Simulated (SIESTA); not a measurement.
Ni3Se2:

```
Se Ni
1.0
     3.01509    1.74076    2.42004
    -3.01509    1.74076    2.42004
     0.00000   -3.48153    2.42004
Se Ni
2 3
Direct
  0.75000 0.75000 0.75000
  0.25000 0.25000 0.25000
  0.25000 0.75000 0.50000
  0.75000 0.50000 0.25000
  0.50000 0.25000 0.75000
```

* Program: SIESTA 5.4.2
* Task: single point
* Functional: PBE
* Potentials or basis: PseudoDojo 0.4 standard (PBE files)
* Basis: DZP (energy shift 0.002 Ry)
* Grid cutoff: 800 Ry
* Energy shift: 0.002 Ry
* k mesh: 6 × 6 × 6
* Occupations: fermi-dirac, width 0.05 eV
* Spin: collinear spin, ferromagnetic start
* Starting moments: [0.0, 0.0, 1.0, 1.0, 1.0] μB

On this cell: pressure 8.4 GPa; largest force 1.229 eV/Å; net moment 0.00 μB per cell; band gap on the k mesh none (metal or under the smearing width).

The same run follows on a disturbed copy (atoms moved at random, drawn with an rms of 0.05 Å):

```
Se Ni
1.0
     3.01509    1.74076    2.42004
    -3.01509    1.74076    2.42004
     0.00000   -3.48153    2.42004
Se Ni
2 3
Direct
  0.74261 0.74647 0.76160
  0.25363 0.24593 0.24412
  0.25397 0.74842 0.49791
  0.73842 0.49204 0.24194
  0.50183 0.25570 0.75144
```

Question: What does the disturbed cell give?

Answer: The energy (extrapolated to zero smearing) moves by +16.9 meV/atom; pressure 9.0 GPa; largest force 1.667 eV/Å; net moment 0.00 μB per cell; band gap on the k mesh none (metal or under the smearing width).

Forces on the atoms (eV/Å):
```
Se   0.124  1.085  1.260
Se  -0.453 -0.641 -1.404
Ni  -0.609 -0.249 -0.284
Ni   0.555 -0.033  1.083
Ni   0.382 -0.162 -0.655
```

Stress tensor (GPa, compression positive):
```
 6.23 -1.21  0.18
-1.21  9.70  0.76
 0.18  0.76 11.18
```

Caveats: semicore shells carry a single zeta, which can move pressures by several GPa and volumes by a few percent; the cell's inner coordinates are idealised or old, which leaves forces on the atoms; the basis of atomic orbitals isn't converged, which shifts pressures, moduli and gaps.

Timing: of two timed runs behind this (PBE single point; inputs of 5 atoms), the shorter took 5.8 min of wall time and the longer 6.4 min, on one thread of Intel Xeon Platinum 8259CL (Skylake/Cascade Lake). Launch command of the longer: `siesta < Ni3Se2.fdf > Ni3Se2.out 2>&1`. The hosts were shared with other jobs, which can slow a run.
